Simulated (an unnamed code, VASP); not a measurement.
# Cross-check of GaSb between VASP and the unnamed code, part 2 of 3

Aim: how closely do two programs agree when they are given the same cell, functional and k mesh? The cell is taken from a series of runs on this material, whose earlier steps may have relaxed, scaled, displaced or heated it; both programs get it as it stands.

VASP 6.6.1 and the unnamed code.

So far: Set-up; the unnamed code: zone-centre phonons, LDA, pair 1.

**3. VASP: zone-centre phonons, LDA, pair 1**

Level of this step: LDA; plane waves and PAW (Ga_d, Sb) (VASP).

The same cell, functional (in two slightly different forms), mesh and smearing now go to VASP, with its own data sets.

Lines of VASP's logs that name or quote its potential files are left out.

File INCAR:

```
SYSTEM = GaSb
PREC = Accurate
ENCUT = 500
EDIFF = 1E-08
NELM = 120
ISMEAR = 1
SIGMA = 0.2
LREAL = .FALSE.
ALGO = Normal
GGA = PW92
NBANDS = 15
LORBIT = 11
LWAVE = .FALSE.
LCHARG = .FALSE.
ISIF = 2
IBRION = 8
LASPH = .TRUE.
GGA_COMPAT = .FALSE.
EFERMI = MIDGAP
KPAR = 2
```

File POSCAR:

```
GaSb
1.0
    0.0000000000      2.9336351525      3.1064212859
    2.9336351525      0.0000000000      3.1064212859
    2.9336351525      2.9336351525      0.0000000000
Ga Sb
1 1
Direct
    0.0000000000      0.0000000000      0.0000000000
    0.7500000000      0.7500000000      0.7500000000
```

File KPOINTS:

```
Automatic mesh
0
Gamma
12 12 12
0 0 0
```

The projector-augmented-wave data sets are Ga_d and Sb (LDA family, release 64).

Command:

```
$ mpirun -np 2 vasp_std
```

Numbers of over 12 decimals in the logs are rounded to 6 here.

The log of the run:

```text
[banner, memory and clock lines left out]
running    2 mpi-ranks, on    1 nodes
 distrk:  each k-point on    1 cores,    2 groups
 distr:  one band on    1 cores,    1 groups

 POSCAR found type information on POSCAR GaSb
 POSCAR found :  2 types and       2 ions
|                                                                             |
|               ----> ADVICE to this user running VASP <----                  |
|                                                                             |
|     You enforced a specific xc type in the INCAR file but a different       |
|     [... a line on the potential file left out ...]
|     I HOPE YOU KNOW WHAT YOU ARE DOING!                                     |
|                                                                             |

 LDA part: xc-table for (Slater(with rela. corr.)+PW92), standard interpolation
 POSCAR, INCAR and KPOINTS ok, starting setup
 FFT: planning ... GRIDC
 FFT: planning ... GRID_SOFT
 FFT: planning ... GRID
 WAVECAR not read
 entering main loop
       N       E                     dE             d eps       ncg     rms          rms(c)
DAV:   1     0.817991578652E+02    0.81799E+02   -0.85615E+03  4930   0.146E+03
DAV:   2    -0.237453065343E+01   -0.84174E+02   -0.81275E+02  5758   0.307E+02
DAV:   3    -0.865786864292E+01   -0.62833E+01   -0.62609E+01  5849   0.685E+01
DAV:   4    -0.876954469321E+01   -0.11168E+00   -0.11166E+00  6086   0.104E+01
DAV:   5    -0.877217370232E+01   -0.26290E-02   -0.26289E-02  6278   0.139E+00    0.356E+00
DAV:   6    -0.867368448536E+01    0.98489E-01   -0.78533E-02  7266   0.459E+00    0.208E+00
DAV:   7    -0.863383291626E+01    0.39852E-01   -0.58916E-02  5646   0.195E+00    0.302E-01
DAV:   8    -0.863365316995E+01    0.17975E-03   -0.51095E-03  6089   0.883E-01    0.112E-01
DAV:   9    -0.863372026300E+01   -0.67093E-04   -0.36891E-04  5869   0.168E-01    0.422E-02
DAV:  10    -0.863371181701E+01    0.84460E-05   -0.18521E-05  6289   0.370E-02    0.139E-02
DAV:  11    -0.863371401223E+01   -0.21952E-05   -0.43391E-06  5773   0.193E-02    0.560E-03
DAV:  12    -0.863371396991E+01    0.42318E-07   -0.22489E-07  6137   0.347E-03    0.147E-03
DAV:  13    -0.863371397733E+01   -0.74178E-08   -0.22705E-08  6094   0.154E-03
   1 F= -.86337140E+01 E0= -.86338625E+01  d E =0.445666E-03
 Linear response reoptimize wavefunctions to high precision
DAV:   1    -0.863371397745E+01   -0.12187E-09   -0.79197E-10  4882   0.327E-04
DAV:   2    -0.863371397748E+01   -0.31832E-10   -0.11017E-10  3530   0.104E-04
 Linear response DOF=           4
 Linear response progress:
  Degree of freedom:   1/  4
       N       E                     dE             d eps       ncg     rms          rms(c)
RMM:   1    -0.168118351639E+00   -0.16812E+00    0.11898E-01 17766   0.874E+00
RMM:   2    -0.166606573244E+00    0.15118E-02   -0.27892E-02 26894   0.140E+00    0.413E-02
RMM:   3    -0.166773115571E+00   -0.16654E-03   -0.38081E-03 27733   0.463E-01    0.274E-02
RMM:   4    -0.166761419492E+00    0.11696E-04   -0.20467E-03 30659   0.227E-01    0.153E-02
RMM:   5    -0.166775005634E+00   -0.13586E-04   -0.72837E-05 29647   0.550E-02    0.503E-03
RMM:   6    -0.166779747134E+00   -0.47415E-05   -0.12276E-05 29629   0.219E-02    0.903E-04
RMM:   7    -0.166768713257E+00    0.11034E-04   -0.30577E-06 29040   0.982E-03    0.650E-04
RMM:   8    -0.166771432318E+00   -0.27191E-05   -0.63519E-07 29558   0.441E-03    0.170E-04
RMM:   9    -0.166772306263E+00   -0.87395E-06   -0.16481E-07 29717   0.202E-03    0.941E-05
RMM:  10    -0.166772914021E+00   -0.60776E-06   -0.27115E-08 29959   0.967E-04    0.242E-05
RMM:  11    -0.166772984528E+00   -0.70507E-07   -0.88706E-09 30092   0.473E-04    0.141E-05
RMM:  12    -0.166773116885E+00   -0.13236E-06   -0.16530E-09 29836   0.237E-04    0.371E-06
RMM:  13    -0.166773136519E+00   -0.19635E-07    0.74528E-09 30050   0.122E-04    0.170E-06
RMM:  14    -0.166773142969E+00   -0.64498E-08    0.80517E-09 29750   0.655E-05    0.131E-06
 first order change of Fermi-energy   0.13542E-04
 force on displaced ion       1 direction 1 :  -8.999  -0.000  -0.000
 Linear response progress:
  Degree of freedom:   2/  4
       N       E                     dE             d eps       ncg     rms          rms(c)
RMM:   1    -0.168822923153E+00   -0.16882E+00    0.82844E-02 10436   0.848E+00
RMM:   2    -0.167095099402E+00    0.17278E-02   -0.28308E-02 15743   0.135E+00    0.411E-02
RMM:   3    -0.167159630516E+00   -0.64531E-04   -0.33204E-03 16492   0.415E-01    0.288E-02
RMM:   4    -0.167099590769E+00    0.60040E-04   -0.14133E-03 17712   0.192E-01    0.135E-02
RMM:   5    -0.167111549962E+00   -0.11959E-04   -0.63118E-05 17163   0.491E-02    0.471E-03
RMM:   6    -0.167119446556E+00   -0.78966E-05   -0.91516E-06 17352   0.196E-02    0.448E-04
RMM:   7    -0.167113514654E+00    0.59319E-05   -0.21702E-06 16915   0.848E-03    0.605E-04
RMM:   8    -0.167115369250E+00   -0.18546E-05   -0.44191E-07 17160   0.389E-03    0.157E-04
RMM:   9    -0.167116542921E+00   -0.11737E-05   -0.11892E-07 16904   0.178E-03    0.702E-05
RMM:  10    -0.167117285151E+00   -0.74223E-06   -0.28340E-08 17437   0.898E-04    0.176E-05
RMM:  11    -0.167117093061E+00    0.19209E-06   -0.88952E-09 16855   0.423E-04    0.451E-06
RMM:  12    -0.167117080507E+00    0.12553E-07   -0.39167E-09 17594   0.210E-04    0.809E-06
RMM:  13    -0.167117187137E+00   -0.10663E-06   -0.28530E-09 16655   0.109E-04    0.833E-06
RMM:  14    -0.167117119591E+00    0.67546E-07   -0.16052E-09 16298   0.607E-05    0.486E-06
RMM:  15    -0.167117126779E+00   -0.71881E-08   -0.11116E-09 16583   0.324E-05    0.405E-06
 first order change of Fermi-energy   0.89582E-04
 force on displaced ion       1 direction 3 :   0.000   0.000  -9.275
 Linear response progress:
  Degree of freedom:   3/  4
       N       E                     dE             d eps       ncg     rms          rms(c)
RMM:   1    -0.293205649759E-01   -0.29321E-01   -0.13395E-03 29042   0.145E+00
RMM:   2    -0.264973946558E-01    0.28232E-02   -0.39609E-03 25914   0.422E-01    0.691E-02
RMM:   3    -0.264248231777E-01    0.72571E-04   -0.24321E-04 28941   0.115E-01    0.365E-02
RMM:   4    -0.264442529667E-01   -0.19430E-04   -0.46408E-05 29093   0.477E-02    0.477E-03
RMM:   5    -0.264502393214E-01   -0.59864E-05   -0.65485E-06 30218   0.167E-02    0.297E-03
RMM:   6    -0.264435137359E-01    0.67256E-05   -0.10754E-06 29098   0.551E-03    0.973E-04
RMM:   7    -0.264423508806E-01    0.11629E-05   -0.10164E-07 29759   0.163E-03    0.339E-04
RMM:   8    -0.264417820604E-01    0.56882E-06   -0.12671E-08 28909   0.554E-04    0.828E-05
RMM:   9    -0.264417144938E-01    0.67567E-07   -0.10711E-09 29711   0.199E-04    0.130E-05
RMM:  10    -0.264417243589E-01   -0.98652E-08   -0.11978E-09 28209   0.783E-05    0.742E-06
 first order change of Fermi-energy   0.20563E-04
 force on displaced ion       2 direction 1 :  -9.019   0.000  -0.000
 Linear response progress:
  Degree of freedom:   4/  4
       N       E                     dE             d eps       ncg     rms          rms(c)
RMM:   1    -0.298077431693E-01   -0.29808E-01   -0.24407E-03 16298   0.149E+00
RMM:   2    -0.265398788350E-01    0.32679E-02   -0.40850E-03 15457   0.428E-01    0.721E-02
RMM:   3    -0.265004557038E-01    0.39423E-04   -0.23404E-04 16859   0.111E-01    0.382E-02
RMM:   4    -0.265411343699E-01   -0.40679E-04   -0.46118E-05 17025   0.478E-02    0.472E-03
RMM:   5    -0.265471998662E-01   -0.60655E-05   -0.67177E-06 17639   0.163E-02    0.305E-03
RMM:   6    -0.265378641140E-01    0.93358E-05   -0.91062E-07 16993   0.536E-03    0.772E-04
RMM:   7    -0.265371399597E-01    0.72415E-06   -0.79938E-08 17647   0.157E-03    0.306E-04
RMM:   8    -0.265370396497E-01    0.10031E-06   -0.16535E-08 17169   0.540E-04    0.843E-05
RMM:   9    -0.265370286153E-01    0.11034E-07   -0.16498E-09 17339   0.196E-04    0.787E-06
RMM:  10    -0.265370131531E-01    0.15462E-07   -0.16121E-10 16939   0.685E-05    0.993E-06
RMM:  11    -0.265369985844E-01    0.14569E-07    0.31959E-10 16991   0.231E-05    0.426E-06
RMM:  12    -0.265369909293E-01    0.76551E-08    0.37191E-10 15599   0.989E-06    0.107E-06
 first order change of Fermi-energy   0.44787E-03
 force on displaced ion       2 direction 3 :   0.000   0.000  -9.270
 Linear response finished
```

From OUTCAR (step 3):

```text
ion  position               nearest neighbor table
   1  0.000  0.000  0.000-   2 2.59   2 2.59   2 2.59   2 2.59
   2  0.750  0.750  0.750-   1 2.59   1 2.59   1 2.59   1 2.59

  LATTYP: Found a body centered tetragonal cell.
 ALAT       =     4.1487866197
 C/A-ratio  =     1.4975083419

 Subroutine GETGRP returns: Found  8 space group operations
 (whereof  8 operations were pure point group operations)

The static configuration has the point symmetry D_2d.

 Found    163 irreducible k-points:

   k-points           NKPTS =    163   k-points in BZ     NKDIM =    163   number of bands    NBANDS=     15

   dimension x,y,z NGX =    32 NGY =   32 NGZ =   30
   dimension x,y,z NGXF=    64 NGYF=   64 NGZF=   60

   ENCUT  =  500.0 eV  36.75 Ry    6.06 a.u.   7.79  7.79  7.56*2*pi/ulx,y,z

   NELECT =      18.0000    total number of electrons

 k-points in reciprocal lattice and weights: Automatic mesh
   0.00000000  0.00000000  0.00000000       0.001
   0.08333333  0.00000000  0.00000000       0.005
   0.16666667  0.00000000  0.00000000       0.005
   0.25000000  0.00000000  0.00000000       0.005
   0.33333333  0.00000000  0.00000000       0.005
   0.41666667  0.00000000  0.00000000       0.005
   0.50000000  0.00000000  0.00000000       0.002
   0.08333333  0.08333333  0.00000000       0.001
   0.16666667  0.08333333  0.00000000       0.005
[...]
-0.33333333  0.16666667  0.50000000       0.002
  -0.25000000  0.25000000  0.50000000       0.001

 average (electrostatic) potential at core
       1 -66.2855       2 -88.0112

  Total        1.0852833      1.0852833      0.0708799      0.0000000      0.0000000      0.0000000
  in kB       32.5200474     32.5200474      2.1238847      0.0000000      0.0000000      0.0000000
  external PRESSURE =      22.3879931 kB  Pullay stress =       0.0000000 kB

  energy-cutoff  :      500.00
  volume of cell :       53.47
      direct lattice vectors                 reciprocal lattice vectors
     0.000000000  2.933635152  3.106421286    -0.170437009  0.170437009  0.160956919
     2.933635152  0.000000000  3.106421286     0.170437009 -0.170437009  0.160956919
     2.933635152  2.933635152  0.000000000     0.170437009  0.170437009 -0.160956919

 POSITION                                       TOTAL-FORCE (eV/Angst)
 -----------------------------------------------------------------------------------
      0.00000      0.00000      0.00000         0.000000      0.000000     -0.000000
      4.40045      4.40045      4.65963        -0.000000     -0.000000      0.000000
 -----------------------------------------------------------------------------------
    total drift:                               -0.000001     -0.000001     -0.000006

 Eigenvectors and eigenvalues of the dynamical matrix
 ----------------------------------------------------

   1 f  =    7.149784 THz    44.923420 2PiTHz  238.491137 cm-1    29.569119 meV
             X         Y         Z           dx          dy          dz
      0.000000  0.000000  0.000000     0.000000    0.000000    0.797489
      4.400453  4.400453  4.659632     0.000000    0.000000   -0.603334

   2 f  =    7.046143 THz    44.272222 2PiTHz  235.034033 cm-1    29.140493 meV
             X         Y         Z           dx          dy          dz
      0.000000  0.000000  0.000000     0.797094    0.000000    0.000000
      4.400453  4.400453  4.659632    -0.603855    0.000000    0.000000

   3 f  =    7.046143 THz    44.272222 2PiTHz  235.034033 cm-1    29.140493 meV
             X         Y         Z           dx          dy          dz
      0.000000  0.000000  0.000000     0.000000    0.797094    0.000000
      4.400453  4.400453  4.659632     0.000000   -0.603855    0.000000

   4 f/i=    0.000952 THz     0.005979 2PiTHz    0.031740 cm-1     0.003935 meV
             X         Y         Z           dx          dy          dz
      0.000000  0.000000  0.000000     0.000000    0.000000   -0.603334
      4.400453  4.400453  4.659632     0.000000    0.000000   -0.797489

   5 f/i=    0.003664 THz     0.023021 2PiTHz    0.122213 cm-1     0.015153 meV
             X         Y         Z           dx          dy          dz
      0.000000  0.000000  0.000000     0.000000   -0.603855    0.000000
      4.400453  4.400453  4.659632     0.000000   -0.797094    0.000000

   6 f/i=    0.003664 THz     0.023021 2PiTHz    0.122213 cm-1     0.015153 meV
             X         Y         Z           dx          dy          dz
      0.000000  0.000000  0.000000    -0.603855    0.000000    0.000000
      4.400453  4.400453  4.659632    -0.797094    0.000000    0.000000

 ELASTIC MODULI CONTR FROM IONIC RELAXATION (kBar)
 Direction    XX          YY          ZZ          XY          YZ          ZX
 --------------------------------------------------------------------------------
 XX           0.0000      0.0000      0.0000      0.0000      0.0000      0.0000
 YY           0.0000      0.0000      0.0000      0.0000      0.0000      0.0000
 ZZ           0.0000      0.0000      0.0000      0.0000      0.0000      0.0000
 XY           0.0000      0.0000      0.0000   -228.3430      0.0000     -0.0000
 YZ           0.0000      0.0000      0.0000      0.0000   -247.1717      0.0000
 ZX           0.0000      0.0000      0.0000     -0.0000      0.0000   -221.4298
 --------------------------------------------------------------------------------
```

The gap is read on the k-mesh alone, so it is an upper bound where the band edges lie off the mesh. Energies printed during the response cycles are not total energies of the cell. The gap is under twice the smearing width, so the edge states are partly filled and the run can't tell a small gap from a semimetal. Methfessel-Paxton smearing is not meant for a cell with a gap.

**4. Comparison**

Known differences besides the potentials themselves: the data sets hold 28 valence electrons in the unnamed code (on its PAW soft_1 files) and 18 in VASP; the cutoff is 420 eV in the unnamed code and 500 eV in VASP; VASP's log shows a relativistic correction to its local exchange, the unnamed code's none. Total energies have different zeros and are not compared.

Compared:

```tsv
quantity	unnamed code	VASP	difference
optical mode 1 to 2 (cm⁻¹)	233.4	235.0	-0.70 %
optical mode 3 (cm⁻¹)	236.2	238.5	-0.97 %
```

Modes are paired by rising frequency, not by their patterns, so a pair may set unlike modes beside each other; they are those without the splitting of longitudinal modes.

[end of part 2 of 3]

[Lines on the potential files, build, host, timing and source positions are cut from VASP's logs without a mark.]

[Logs are printed without paths, hosts, clocks, repeated set-up lines and the standing remarks that a program may print on its own settings, such as how far it seeks lower states.]

[Hosts, paths, dates, database ids (printed as entryN), source tags and the programs' standing remarks are cut or masked in the printed files.]

[VASP runs that did not converge can be left out without a line of their own.]
